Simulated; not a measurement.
# ZrO2 (Cubic zirconia): lattice vibrations and screening, part 2 of 3

The task, for ZrO2 (Cubic zirconia): relax the cell, tighten the relaxation for response calculations, compute its response and compute the phonons at Γ and, if it has a gap, its response to an electric field.

DFT PBE, scalar-relativistic, plane waves, PAW. Earlier steps stand in the parts before.

**4. Relaxing to 0.001 eV/Å**

The COD entry's cell or inner coordinates are ideal or old and differ from later refinements, so a difference from it is no clean test against experiment.

Response functions are second derivatives at a minimum, so forces and stress are first brought close to zero on the mesh and occupations that the response runs use.

input.yaml

```yaml
crystal:
  lattice:
    - [0.0, 2.5460324416, 2.5460324416]
    - [2.5460324416, 0.0, 2.5460324416]
    - [2.5460324416, 2.5460324416, 0.0]
  atoms:
    - { symbol: Zr, position: [0.0, 0.0, 0.0] }
    - { symbol: O, position: [0.25, 0.25, 0.25] }
    - { symbol: O, position: [0.75, 0.75, 0.75] }
basis:
  ecutwfc: 240.0
kpoints:
  mp_grid: { grid: [8, 8, 8] }
hamiltonian:
  xc: pbe
scf:
  occupations: { method: fixed }
output:
  forces: true
  stress: true
  eigenvalues: true
  write_density: true
  write_potential: true
  elf: true
  volumetric_format: npy
relax:
  adjacent_minimum: "off"
  f_tol: 0.001
  max_steps: 60
  cell: { stress_tol: 0.01 }
```

Command:

```sh
dft run input.yaml --threads 1 --pin off --max-ram 2560MiB --backend cpu --events-out ev --progress --plain --runs-dir out
```

The log of the run:

```text
Warning: basis.ecutwfc = 240 eV is below the records' recommended 420 eV, and the density's cutoff is lower with it unless basis.ecutrho_ratio is high enough to keep the records' density cutoff: compare with a run at a higher cutoff
Warning: RAYON_NUM_THREADS=1 ignored (pool sized by the plan → 1); use --threads N
Engine: dft, x86_64-unknown-linux-gnu
Pseudopotentials: kind: paw
Pseudopotential: Zr, paw, valence charge 12, recommended cutoff 420 eV (normal), Zr.paw
Pseudopotential: O, paw, valence charge 6, recommended cutoff 420 eV (normal), O.paw
Functional definition: PBE
  parameter kappa = 0.804
  parameter beta = 0.06672455060314922
  exchange = pbe_x(kappa = kappa, mu = beta*pi^2/3)
  correlation = pbe_c(beta = beta)
Crystal: 3 atoms, lattice volume = 33.008 Å³
Basis set: ecut = 240 eV, 283 PW (Γ), exchange–correlation on 40×40×40 points (8 copies of the dense FFT grid, shifted against one another)
Bands: 16, of which v1, the nominal top of the filled ones, is band 12 counted from 1 (11 counted from 0)
Symmetry: 48 space group operations
Space group: Fm-3m (ITA 225), of the structure as read, at distance tolerance 3.2e-5 Å
k-points: 29 of 512
Non-local potential: Zr, projectors of the file, l = 0: 3, l = 1: 2, l = 2: 2, l = 3: 2
Non-local potential: O, projectors of the file, l = 0: 2, l = 1: 2, l = 2: 1
PAW form: soft (Blöchl's): semilocal exchange-correlation on the pseudo side does not see the compensation charge
PAW one-centre angular grid: Zr, 590 points (default); XC on 64 Gauss nodes
PAW one-centre angular grid: O, 110 points (default); XC on 64 Gauss nodes
Initial density: superposition of atomic densities (neutral atoms: chi_scale 0, normalization atom), corrected by the library's trained network
Initial wavefunctions: pseudopotential atomic-orbital guess
Functional: x = pbe(κ = 0.804, μ = 0.2195149727645171), c = pbe(β = 0.06672455060314922)
SCF iter   1: F=—  HF=-5318.805321 eV  |F-HF|=—  |Δ(HF+E_count)|=         —  Δρ=7.29e-2  dr2=6.08e-1  ethr=1.77e-3  ⟨swp⟩=4.0  Hψ=1966  notcnv=0  defer=58
preconditioner: auto → none  [insulator: Δε(μ)=2.710 eV  Ē_g=17.136 eV  n_scr=14 (ndim 8)  ℏωp=30.3 eV  f_vac=0.025  ε∞_Penn≈4.1]
SCF iter   2: F=—  HF=-5318.717907 eV  |F-HF|=—  |Δ(HF+E_count)|=   8.74e-2  Δρ=3.28e-2  dr2=2.94e-1  ethr=1.77e-3  ⟨swp⟩=2.0  Hψ=981  notcnv=0  defer=58
SCF iter   3: F=—  HF=-5318.662312 eV  |F-HF|=—  |Δ(HF+E_count)|=   5.56e-2  Δρ=1.74e-2  dr2=1.80e-2  ethr=1.22e-3  ⟨swp⟩=2.0  Hψ=693  notcnv=0  defer=58
SCF iter   4: F=—  HF=-5318.667693 eV  |F-HF|=—  |Δ(HF+E_count)|=   5.38e-3  Δρ=3.56e-3  dr2=7.48e-4  ethr=7.51e-5  ⟨swp⟩=2.0  Hψ=700  notcnv=0  defer=58
SCF iter   5: F=—  HF=-5318.668409 eV  |F-HF|=—  |Δ(HF+E_count)|=   7.16e-4  Δρ=3.53e-4  dr2=1.12e-5  ethr=3.12e-6  ⟨swp⟩=2.3  Hψ=714  notcnv=0  defer=58
SCF iter   6: F=—  HF=-5318.667598 eV  |F-HF|=—  |Δ(HF+E_count)|=   8.11e-4  Δρ=5.56e-5  dr2=6.12e-7  ethr=4.66e-8  ⟨swp⟩=2.0  Hψ=812  notcnv=0
SCF iter   7: F=-5318.667598 eV  HF=-5318.667598 eV  |F-HF|=1.55e-9  |Δ(HF+E_count)|=   1.14e-7  Δρ=1.20e-5  dr2=1.61e-8  ethr=4.17e-10  ⟨swp⟩=9.2  Hψ=3109  notcnv=0
SCF 1 converged in 7 iterations: F = -5318.667598 eV  dr2 = 1.61e-8
relax step   1: F+E_penalty+E_count = -5318.66759805 eV  Δ(F+E_penalty+E_count) = +0.000e0 eV  max|allowed force component| = 2.602e-18 eV/Å  Δτ_max = 0.0000 Å  P = +0.038 GPa  Ω = 33.008 Å³  (7 SCF iters, dr2 threshold 1.00e-7 eV, accepted)
Crystal: 3 atoms, lattice volume = 33.014 Å³
Initial density: handed on by an earlier stage of this run
Initial wavefunctions: those handed on with the density
iter 1 solved again at ethr=3.28e-9 eV; its pass at ethr=3.10e-3 eV (dr2=7.87e-7 eV) is discarded
SCF iter   1: F=—  HF=-5318.664584 eV  |F-HF|=—  |Δ(HF+E_count)|=         —  Δρ=5.59e-5  dr2=6.46e-7  ethr=3.28e-9  ⟨swp⟩=1.1  Hψ=2012  notcnv=0
preconditioner: auto → none  [insulator: Δε(μ)=3.130 eV  Ē_g=17.278 eV  n_scr=14 (ndim 8)  ℏωp=30.3 eV  f_vac=0.028  ε∞_Penn≈4.1]
SCF iter   2: F=—  HF=-5318.663757 eV  |F-HF|=—  |Δ(HF+E_count)|=   8.27e-4  Δρ=2.74e-5  dr2=1.68e-7  ethr=2.69e-9  ⟨swp⟩=2.4  Hψ=823  notcnv=0
SCF iter   3: F=—  HF=-5318.663757 eV  |F-HF|=—  |Δ(HF+E_count)|=   2.35e-8  Δρ=1.80e-5  dr2=3.04e-8  ethr=7.01e-10  ⟨swp⟩=2.2  Hψ=640  notcnv=0
SCF iter   4: F=—  HF=-5318.663757 eV  |F-HF|=—  |Δ(HF+E_count)|=   5.11e-9  Δρ=5.58e-6  dr2=5.45e-9  ethr=1.27e-10  ⟨swp⟩=2.0  Hψ=693  notcnv=0
SCF iter   5: F=-5318.663757 eV  HF=-5318.663757 eV  |F-HF|=8.37e-11  |Δ(HF+E_count)|=  3.91e-10  Δρ=2.45e-6  dr2=8.63e-10  ethr=1.53e-11  ⟨swp⟩=7.9  Hψ=2710  notcnv=0
SCF 2 converged in 5 iterations: F = -5318.663757 eV  dr2 = 8.63e-10
relax step   2: F+E_penalty+E_count = -5318.66375667 eV  Δ(F+E_penalty+E_count) = +3.841e-3 eV  max|allowed force component| = 1.022e-17 eV/Å  Δτ_max = 0.0000 Å  P = -0.070 GPa  Ω = 33.014 Å³  energy of the carried Pulay correction = -3.841e-3 eV  (5 SCF iters, dr2 threshold 3.66e-9 eV, rejected (line search))
Crystal: 3 atoms, lattice volume = 33.010 Å³
iter 1 solved again at ethr=2.36e-9 eV; its pass at ethr=3.10e-3 eV (dr2=5.65e-7 eV) is discarded
SCF iter   1: F=—  HF=-5318.667071 eV  |F-HF|=—  |Δ(HF+E_count)|=         —  Δρ=6.12e-5  dr2=5.80e-7  ethr=2.36e-9  ⟨swp⟩=1.0  Hψ=2010  notcnv=0
preconditioner: auto → none  [insulator: Δε(μ)=3.132 eV  Ē_g=17.279 eV  n_scr=14 (ndim 8)  ℏωp=30.3 eV  f_vac=0.028  ε∞_Penn≈4.1]
SCF iter   2: F=—  HF=-5318.666244 eV  |F-HF|=—  |Δ(HF+E_count)|=   8.27e-4  Δρ=4.08e-5  dr2=3.78e-7  ethr=2.36e-9  ⟨swp⟩=2.0  Hψ=812  notcnv=0
SCF iter   3: F=—  HF=-5318.666244 eV  |F-HF|=—  |Δ(HF+E_count)|=   8.12e-8  Δρ=1.42e-5  dr2=1.94e-8  ethr=1.57e-9  ⟨swp⟩=2.1  Hψ=628  notcnv=0
SCF iter   4: F=—  HF=-5318.666244 eV  |F-HF|=—  |Δ(HF+E_count)|=   6.52e-9  Δρ=7.82e-6  dr2=5.68e-9  ethr=8.08e-11  ⟨swp⟩=1.0  Hψ=464  notcnv=0
SCF iter   5: F=—  HF=-5318.666244 eV  |F-HF|=—  |Δ(HF+E_count)|=   3.20e-9  Δρ=1.56e-6  dr2=2.37e-10  ethr=2.37e-11  ⟨swp⟩=1.0  Hψ=464  notcnv=0
SCF iter   6: F=—  HF=-5318.666244 eV  |F-HF|=—  |Δ(HF+E_count)|=  9.09e-11  Δρ=4.00e-7  dr2=1.53e-11  ethr=1.00e-12  ⟨swp⟩=1.3  Hψ=564  notcnv=0
SCF iter   7: F=—  HF=-5318.666244 eV  |F-HF|=—  |Δ(HF+E_count)|=  3.64e-12  Δρ=1.73e-7  dr2=2.76e-12  ethr=1.00e-12  ⟨swp⟩=1.0  Hψ=464  notcnv=0
SCF iter   8: F=-5318.666244 eV  HF=-5318.666244 eV  |F-HF|=9.09e-13  |Δ(HF+E_count)|=    0.00e0  Δρ=2.73e-8  dr2=7.53e-14  ethr=1.00e-12  ⟨swp⟩=6.0  Hψ=2139  notcnv=0
SCF 3 converged in 8 iterations: F = -5318.666244 eV  dr2 = 7.53e-14
relax step   3: F+E_penalty+E_count = -5318.66624363 eV  Δ(F+E_penalty+E_count) = +1.354e-3 eV  max|allowed force component| = 4.915e-18 eV/Å  Δτ_max = 0.0000 Å  P = -0.000 GPa  Ω = 33.010 Å³  energy of the carried Pulay correction = -1.355e-3 eV  (8 SCF iters, accepted)
[... from here on, the SCF cycles and remarks between the steps are left out ...]
relax step   4: F+E_penalty+E_count = -5318.66624363 eV  Δ(F+E_penalty+E_count) = +9.095e-13 eV  max|allowed force component| = 4.240e-18 eV/Å  Δτ_max = 0.0000 Å  P = +0.028 GPa  Ω = 33.010 Å³  stress off target by 2.78e-2 GPa  SCF on the basis re-selected at this cell (its energy is not comparable with the rows above)  (10 SCF iters)
relax step   5: F+E_penalty+E_count = -5318.66526816 eV  Δ(F+E_penalty+E_count) = +9.755e-4 eV  max|allowed force component| = 3.373e-18 eV/Å  Δτ_max = 0.0000 Å  P = +0.010 GPa  Ω = 33.012 Å³  energy of the carried Pulay correction = -9.756e-4 eV  (5 SCF iters, dr2 threshold 1.93e-9 eV, accepted)
relax step   6: F+E_penalty+E_count = -5318.66469765 eV  Δ(F+E_penalty+E_count) = +5.705e-4 eV  max|allowed force component| = 1.099e-17 eV/Å  Δτ_max = 0.0000 Å  P = -0.000 GPa  Ω = 33.013 Å³  energy of the carried Pulay correction = -1.546e-3 eV  (5 SCF iters, dr2 threshold 2.63e-10 eV, accepted)
relax step   7: F+E_penalty+E_count = -5318.70231308 eV  Δ(F+E_penalty+E_count) = -3.762e-2 eV  max|allowed force component| = 6.168e-18 eV/Å  Δτ_max = 0.0000 Å  P = +0.033 GPa  Ω = 33.013 Å³  stress off target by 3.33e-2 GPa  SCF on the basis re-selected at this cell (its energy is not comparable with the rows above)  (7 SCF iters)
relax step   8: F+E_penalty+E_count = -5318.70049343 eV  Δ(F+E_penalty+E_count) = +1.820e-3 eV  max|allowed force component| = 1.619e-17 eV/Å  Δτ_max = 0.0000 Å  P = -0.018 GPa  Ω = 33.016 Å³  energy of the carried Pulay correction = -1.820e-3 eV  (4 SCF iters, dr2 threshold 2.77e-9 eV, accepted)
relax step   9: F+E_penalty+E_count = -5318.70119155 eV  Δ(F+E_penalty+E_count) = -6.981e-4 eV  max|allowed force component| = 1.022e-17 eV/Å  Δτ_max = 0.0000 Å  P = +0.002 GPa  Ω = 33.014 Å³  energy of the carried Pulay correction = -1.122e-3 eV  (8 SCF iters, dr2 threshold 8.26e-10 eV, accepted)
relax step  10: F+E_penalty+E_count = -5318.70119155 eV  Δ(F+E_penalty+E_count) = -1.637e-11 eV  max|allowed force component| = 1.022e-17 eV/Å  Δτ_max = 0.0000 Å  P = +0.025 GPa  Ω = 33.014 Å³  stress off target by 2.46e-2 GPa  SCF on the basis re-selected at this cell (its energy is not comparable with the rows above)  (10 SCF iters)
relax step  11: F+E_penalty+E_count = -5318.70032047 eV  Δ(F+E_penalty+E_count) = +8.711e-4 eV  max|allowed force component| = 9.445e-18 eV/Å  Δτ_max = 0.0000 Å  P = +0.009 GPa  Ω = 33.016 Å³  energy of the carried Pulay correction = -8.712e-4 eV  (5 SCF iters, dr2 threshold 1.52e-9 eV, accepted)
relax step  12: F+E_penalty+E_count = -5318.70032047 eV  Δ(F+E_penalty+E_count) = -2.456e-11 eV  max|allowed force component| = 9.059e-18 eV/Å  Δτ_max = 0.0000 Å  P = +0.018 GPa  Ω = 33.016 Å³  stress off target by 1.79e-2 GPa  SCF on the basis re-selected at this cell (its energy is not comparable with the rows above)  (10 SCF iters)
relax step  13: F+E_penalty+E_count = -5318.69952714 eV  Δ(F+E_penalty+E_count) = +7.933e-4 eV  max|allowed force component| = 1.253e-17 eV/Å  Δτ_max = 0.0000 Å  P = +0.004 GPa  Ω = 33.017 Å³  energy of the carried Pulay correction = -7.934e-4 eV  (5 SCF iters, dr2 threshold 8.05e-10 eV, accepted)
relax step  14: F+E_penalty+E_count = -5318.69952714 eV  Δ(F+E_penalty+E_count) = -1.910e-11 eV  max|allowed force component| = 1.850e-17 eV/Å  Δτ_max = 0.0000 Å  P = +0.012 GPa  Ω = 33.017 Å³  stress off target by 1.18e-2 GPa  SCF on the basis re-selected at this cell (its energy is not comparable with the rows above)  (10 SCF iters)
relax step  15: F+E_penalty+E_count = -5318.69886831 eV  Δ(F+E_penalty+E_count) = +6.588e-4 eV  max|allowed force component| = 8.481e-18 eV/Å  Δτ_max = 0.0000 Å  P = -0.000 GPa  Ω = 33.018 Å³  energy of the carried Pulay correction = -6.589e-4 eV  (5 SCF iters, dr2 threshold 3.50e-10 eV, accepted)
iter 1 solved again at ethr=3.54e-8 eV; its pass at ethr=3.10e-3 eV (dr2=8.51e-6 eV) is discarded
SCF iter   1: F=—  HF=-5318.699690 eV  |F-HF|=—  |Δ(HF+E_count)|=         —  Δρ=3.59e-5  dr2=1.22e-7  ethr=3.54e-8  ⟨swp⟩=2.2  Hψ=3000  notcnv=0  defer=58
SCF iter   2: F=—  HF=-5318.698868 eV  |F-HF|=—  |Δ(HF+E_count)|=   8.22e-4  Δρ=2.52e-5  dr2=8.91e-8  ethr=5.07e-10  ⟨swp⟩=2.9  Hψ=902  notcnv=0  defer=51
SCF iter   3: F=—  HF=-5318.698868 eV  |F-HF|=—  |Δ(HF+E_count)|=   1.01e-8  Δρ=1.32e-5  dr2=1.60e-8  ethr=3.71e-10  ⟨swp⟩=2.3  Hψ=611  notcnv=0  defer=51
SCF iter   4: F=—  HF=-5318.698868 eV  |F-HF|=—  |Δ(HF+E_count)|=   1.71e-9  Δρ=1.06e-5  dr2=1.06e-8  ethr=6.65e-11  ⟨swp⟩=1.0  Hψ=464  notcnv=0  defer=51
SCF iter   5: F=—  HF=-5318.698868 eV  |F-HF|=—  |Δ(HF+E_count)|=   1.34e-9  Δρ=6.89e-6  dr2=4.41e-9  ethr=4.41e-11  ⟨swp⟩=1.0  Hψ=464  notcnv=0  defer=51
SCF iter   6: F=—  HF=-5318.698868 eV  |F-HF|=—  |Δ(HF+E_count)|=  3.93e-10  Δρ=5.71e-6  dr2=3.08e-9  ethr=1.84e-11  ⟨swp⟩=1.0  Hψ=464  notcnv=0  defer=51
SCF iter   7: F=—  HF=-5318.698868 eV  |F-HF|=—  |Δ(HF+E_count)|=  5.84e-10  Δρ=2.78e-6  dr2=7.11e-10  ethr=1.28e-11  ⟨swp⟩=1.0  Hψ=464  notcnv=0  defer=51
SCF iter   8: F=—  HF=-5318.698868 eV  |F-HF|=—  |Δ(HF+E_count)|=  1.56e-10  Δρ=1.39e-6  dr2=1.86e-10  ethr=2.96e-12  ⟨swp⟩=1.0  Hψ=464  notcnv=0  defer=51
SCF iter   9: F=—  HF=-5318.698868 eV  |F-HF|=—  |Δ(HF+E_count)|=  3.64e-11  Δρ=4.98e-7  dr2=2.29e-11  ethr=1.00e-12  ⟨swp⟩=1.0  Hψ=464  notcnv=0  defer=51
SCF iter  10: F=-5318.698868 eV  HF=-5318.698868 eV  |F-HF|=9.09e-13  |Δ(HF+E_count)|=  8.19e-12  Δρ=9.98e-9  dr2=3.32e-14  ethr=1.00e-12  ⟨swp⟩=5.8  Hψ=2298  notcnv=0
SCF 16 converged in 10 iterations: F = -5318.698868 eV  dr2 = 3.32e-14
relax step  16: F+E_penalty+E_count = -5318.69886831 eV  Δ(F+E_penalty+E_count) = -1.364e-11 eV  max|allowed force component| = 1.002e-17 eV/Å  Δτ_max = 0.0000 Å  P = +0.007 GPa  Ω = 33.018 Å³  stress off target by 6.77e-3 GPa  SCF on the basis re-selected at this cell (its energy is not comparable with the rows above)  (10 SCF iters)
basis re-selected at this cell: Δ(F+E_penalty+E_count) = -1.364e-11 eV, ΔP = +0.007 GPa vs the last step (what re-selecting the basis moved, of the pressure what is left beyond the Pulay correction that the steps carried, after the strain that the cell walked since its last selection, with what the two solves' SCF thresholds leave and, on support functions, any second-order correction that the steps lacked; it is no measure of the basis error at this ecutwfc). This SCF's stress stands 6.77e-3 GPa from its target on what of the cell is left free (relax.cell.stress_tol is 1.00e-2 GPa) and its largest allowed force component is 1.00e-17 eV/Å (relax.f_tol is 1.00e-3 eV/Å): within both
SCF converged after 10 iterations
Free energy (F): -5318.698868 eV
Harris-Foulkes:  -5318.698868 eV  (|F-HF|=9.09e-13)
Internal energy: -5318.698868 eV  (E = F + TS)
E sigma→0 (E₀):  -5318.698868 eV
Fermi energy:    12.345139 eV
--- Per-component energies (eV) ---
  E_band       = -63.186188
  E_kinetic    = 704.014976
  E_local      = -1130.872517  (includes V_loc(G=0)·N_el)
  E_nonlocal   = 154.234559
  E_hartree    = 371.173497
  E_xc         = -317.208374
  E_vxc        = -389.651873  (∫ρ·V_xc dr)
  E_paw        = -3262.498172  (= ΣΔE_a)
  E_vpaw       = -143.284716  (= ΣTr[D̂ρ^β])
  E_aug_tail   = 0.026388  (compensation charges beyond the density's cutoff)
  E_ewald      = -1837.569224
  E_smearing   = -0.000000  (= −TS)
  E_closure    = 0.000000  (closes the sum)
  Σ components = -5318.698868   (vs F -5318.698868, Δ=0.00e0)
--- Forces (eV/Å), atoms counted from 1 ---
  atom   1  Zr    -0.00000000     0.00000000     0.00000000
  atom   2  O      0.00000000     0.00000000     0.00000000
  atom   3  O      0.00000000    -0.00000000    -0.00000000
  max |Σ_I F_I| component: 4.63e-18 eV/Å
--- Stress (GPa, compression-positive) ---
        0.006771       0.000000      -0.000000
       -0.000000       0.006771      -0.000000
       -0.000000       0.000000       0.006771
  P = ⅓ Tr σ = 0.0068 GPa (0.068 kbar)
--- Band table (eV; the first three rows and the last of 29) ---
  k-point 0: bands = ["-36.0997", "-13.8665", "-13.8665", "-13.8665", "-6.4253", "-3.9347", "6.9906", "6.9906", "6.9906", "11.5777", "11.5777", "11.5777", "15.4731", "15.4731", "18.5484", "21.3868"]
  k-point 1: bands = ["-36.0921", "-13.9791", "-13.8740", "-13.8740", "-6.2075", "-4.0895", "7.1418", "7.1418", "7.3121", "11.3574", "11.3637", "11.3637", "15.7454", "15.7454", "19.0482", "20.8888"]
  k-point 2: bands = ["-36.0783", "-14.2401", "-13.9087", "-13.9087", "-5.7493", "-4.3677", "7.4338", "7.4338", "8.2572", "10.4742", "10.8595", "10.8595", "16.1419", "16.1419", "18.8847", "20.7361"]
  k-point 28: bands = ["-36.0358", "-14.3427", "-14.3427", "-14.0420", "-4.7120", "-4.7120", "7.3765", "7.4499", "9.8271", "9.8271", "10.8461", "12.0215", "16.5562", "16.6925", "18.3099", "18.3099"]
--- Relaxed structure (10 steps of the walk, 9 accepted, 6 SCFs on fresh bases) ---
  F+E_penalty+E_count = -5318.69886831 eV   max|allowed force component| = 1.002e-17 eV/Å   (the final SCF, on the basis selected at the relaxed cell)
  cell:  # Å, volume = 33.0181 Å³
    - [5.407563074618373e-33, 2.5462874908831252, 2.5462874908831252]
    - [2.5462874908831252, 1.062399998134192e-32, 2.5462874908831252]
    - [2.5462874908831252, 2.5462874908831252, 1.4031330976093723e-32]
  atoms:
    - { symbol: Zr, position: [3.350295760698601e-34, -2.6501586184318403e-34, -2.490801495136305e-34] }
    - { symbol: O, position: [0.25, 0.25, 0.25] }
    - { symbol: O, position: [0.75, 0.75, 0.75] }
```

Wall time 10 s (1 thread of Intel Xeon 6975P-C (Granite Rapids), shared host); peak memory 0.31 GiB.

Step by step:

| step | energy from step 1 (eV/cell) | largest force component (eV/Å) | pressure (GPa) | volume (Å³) |
| --- | --- | --- | --- | --- |
| 1 | 0.0000 | 0.0000 | 0.04 | 33.01 |
| 2 | 0.0038 | 0.0000 | -0.07 | 33.01 |
| 3 | 0.0014 | 0.0000 | 0.00 | 33.01 |
| 4 | 0.0014 | 0.0000 | 0.03 | 33.01 |
| 5 | 0.0023 | 0.0000 | 0.01 | 33.01 |
| 6 | 0.0029 | 0.0000 | 0.00 | 33.01 |
| 7 | -0.0347 | 0.0000 | 0.03 | 33.01 |
| 8 | -0.0329 | 0.0000 | -0.02 | 33.02 |
| 9 | -0.0336 | 0.0000 | 0.00 | 33.01 |
| 10 | -0.0336 | 0.0000 | 0.02 | 33.01 |
| 11 | -0.0327 | 0.0000 | 0.01 | 33.02 |
| 12 | -0.0327 | 0.0000 | 0.02 | 33.02 |
| 13 | -0.0319 | 0.0000 | 0.00 | 33.02 |
| 14 | -0.0319 | 0.0000 | 0.01 | 33.02 |
| 15 | -0.0313 | 0.0000 | 0.00 | 33.02 |
| 16 | -0.0313 | 0.0000 | 0.01 | 33.02 |

Step 1 is the start. Steps 4, 7, 10, 12, 14, 16 each repeat the geometry before them on a plane-wave basis chosen anew, so the energy can jump there without any move. Step 2 was tried and not accepted. The walk judges its steps with a correction for the finite basis (Pulay term) that this column leaves out, so accepted steps can climb here and lower ones be refused. The cutoff lies under the recommended one, as the log warns, so the cell and pressures carry a basis error.

Lengths and angles in the start's conventional setting:

|  | before | after | change |
| --- | --- | --- | --- |
| a (Å) | 5.092 | 5.093 | 0.0 % |
| b (Å) | 5.092 | 5.093 | 0.0 % |
| c (Å) | 5.092 | 5.093 | 0.0 % |
| volume (Å³/atom) | 11.00 | 11.01 | 0.0 % |
| shortest distance (Å) | 2.205 | 2.205 | 0.0 % |
| space group (0.01 Å) | Fm-3m | Fm-3m | same |

Forces and stress were held to the start's 48 operations: a distortion of lower symmetry was not tested.

The maps below are laid out on this run's own conventional cell (a, b, c = 5.093, 5.093, 5.093 Å).

Density in a lattice plane of the grid's cell (edges 5.09 and 5.09 Å, at 0.250 of the third edge), which holds O.

Ten even steps from ' ' (0.11 e/Å³) to '@' (7.09 e/Å³):
```
                                                
          ......                  ......        
      ..::--==--::..          ..::--==--::..    
      ..==##%%##==..          ..==##%%##==..    
      ::++%%@@%%++::          ::++%%@@%%++::    
      ..==##%%##==..          ..==##%%##==..    
      ..::--==--::..          ..::--==--::..    
          ......                  ......        
                                                
                                                
                                                
          ......                  ......        
      ..::--==--::..          ..::--==--::..    
      ..==##%%##==..          ..==##%%##==..    
      ::++%%@@%%++::          ::++%%@@%%++::    
      ..==##%%##==..          ..==##%%##==..    
      ..::--==--::..          ..::--==--::..    
          ......                  ......        
                                                
                                                
```
Columns run along the first of these edges and rows up along the second, over one cell in 24 and 20 even steps from the bottom left corner. Atoms in the plane (fractional): O at (0.25, 0.25), O at (0.75, 0.75), O at (0.25, 0.75), O at (0.75, 0.25).

ELF in the same plane.

Values, 12 rows by 12 columns:
```
0.04 0.19 0.47 0.59 0.48 0.19 0.04 0.19 0.47 0.59 0.48 0.19
0.11 0.47 0.81 0.73 0.82 0.48 0.11 0.47 0.81 0.72 0.81 0.48
0.14 0.59 0.72 0.26 0.73 0.59 0.14 0.59 0.73 0.26 0.72 0.59
0.11 0.48 0.81 0.72 0.81 0.47 0.11 0.48 0.82 0.73 0.81 0.47
0.04 0.19 0.48 0.59 0.47 0.19 0.04 0.19 0.48 0.59 0.47 0.19
0.03 0.04 0.11 0.14 0.11 0.04 0.03 0.04 0.11 0.14 0.11 0.04
0.04 0.19 0.47 0.59 0.48 0.19 0.04 0.19 0.47 0.59 0.48 0.19
0.11 0.47 0.81 0.72 0.81 0.48 0.11 0.47 0.81 0.73 0.82 0.48
0.14 0.59 0.73 0.26 0.72 0.59 0.14 0.59 0.72 0.26 0.73 0.59
0.11 0.48 0.82 0.73 0.81 0.47 0.11 0.48 0.81 0.72 0.81 0.47
0.04 0.19 0.48 0.59 0.47 0.19 0.04 0.19 0.48 0.59 0.47 0.19
0.03 0.04 0.11 0.14 0.11 0.04 0.03 0.04 0.11 0.14 0.11 0.04
```
Columns run along the first of these edges and rows up along the second, over one cell in 12 and 12 even steps from the bottom left corner. Atoms in the plane (fractional): O at (0.25, 0.25), O at (0.75, 0.75), O at (0.25, 0.75), O at (0.75, 0.25).

Both are smooth fields of the valence electrons: close to the nuclei they are not physical.

Maxima of ELF outside the ion cores: 0.84 in the shell around O, 0.6 Å from O.

(Part 2 of 3 ends here.)
